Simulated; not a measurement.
# CsAu: energy and pressure over a range of volumes

The task here is to estimate one member of a computed series from the others.

Computed with an electronic-structure code (DFT LDA, scalar-relativistic, unless a step's input says otherwise).

### The structure to begin with

The structure is cubic, space group Pm-3m (No. 221). Conventional cell: a = 4.283 Å, b = 4.283 Å, c = 4.283 Å, α = 90.00°, β = 90.00°, γ = 90.00°. Around Cs (site symmetry m-3m) lie 8 Au at 3.71 Å. Around Au (site symmetry m-3m) lie 8 Cs at 3.71 Å.

As a file:

```xyz
2
Lattice="4.2829 0.0000 0.0000 0.0000 4.2829 0.0000 0.0000 0.0000 4.2829" Properties=species:S:1:pos:R:3 pbc="T T T"
Cs    0.0000    0.0000    0.0000
Au    2.1414    2.1414    2.1414
```

Structure from a Materials Project entry, not relaxed further.

Atoms are numbered in the order of the input: Cs1, Au2.

The first run:

File input.yaml:

```yaml
crystal:
  lattice:
    - [4.1961683745, 0.0, 0.0]
    - [0.0, 4.1961683745, 0.0]
    - [0.0, 0.0, 4.1961683745]
  atoms:
    - { symbol: Cs, position: [0.0, 0.0, 0.0] }
    - { symbol: Au, position: [0.5, 0.5, 0.5] }
kpoints:
  mp_grid: { grid: [7, 7, 7] }
scf:
  occupations: { method: fermi_dirac, width: 0.02 }
hamiltonian:
  xc: lda
  pseudopotentials: { kind: all_electron, lapw: { basis_error: 0.001 } }
output:
  forces: true
  stress: true
  eigenvalues: true
```

Among the steps run: Volume × 0.9405, LAPW; Volume × 0.9405, PAW; Volume × 0.9405, crystal datasets; Volume × 0.98, LAPW; Volume × 0.98, PAW; Volume × 1.02, LAPW; Volume × 1.02, PAW; Volume × 1.06, LAPW; Volume × 1.06, PAW; Volume × 1.06, crystal datasets.

One of the session's tables, all rows but one given; the rest of the session is left out.

It belongs to the step «The equation of state». 

| method | volume (Å³/atom) | pressure (GPa) | gap on the k mesh (eV) |
| --- | --- | --- | --- |
| LAPW | 36.943 | -1.74 | 1.63 |
| LAPW | 38.494 | -2.15 | 1.62 |
| LAPW | 39.280 | -2.31 | 1.62 |
| LAPW | 40.065 | -2.44 | 1.61 |
| LAPW | 41.637 | -2.65 | 1.61 |
| PAW | 36.943 | -1.74 | 1.63 |
| PAW | 38.494 | -2.15 | 1.62 |
| PAW | 39.280 | ? | ? |
| PAW | 40.065 | -2.44 | 1.61 |
| PAW | 41.637 | -2.65 | 1.61 |
| crystal datasets | 36.943 | -1.74 | 1.63 |
| crystal datasets | 39.280 | -2.31 | 1.62 |
| crystal datasets | 41.637 | -2.65 | 1.61 |

Q: Estimate the row for PAW, 39.280 from the others.

**Answer.** pressure (GPa): -2.31; gap on the k mesh (eV): 1.61.

Limits of these values: Warnings in the runs' records: gradients without spin orbit, crystal datasets made.

Cost: 13 timed runs behind this (inputs of 2 atoms) took 3.1 to 13 s of wall time each (median 4.9 s), on one thread (processor not recorded). The program was a development build.
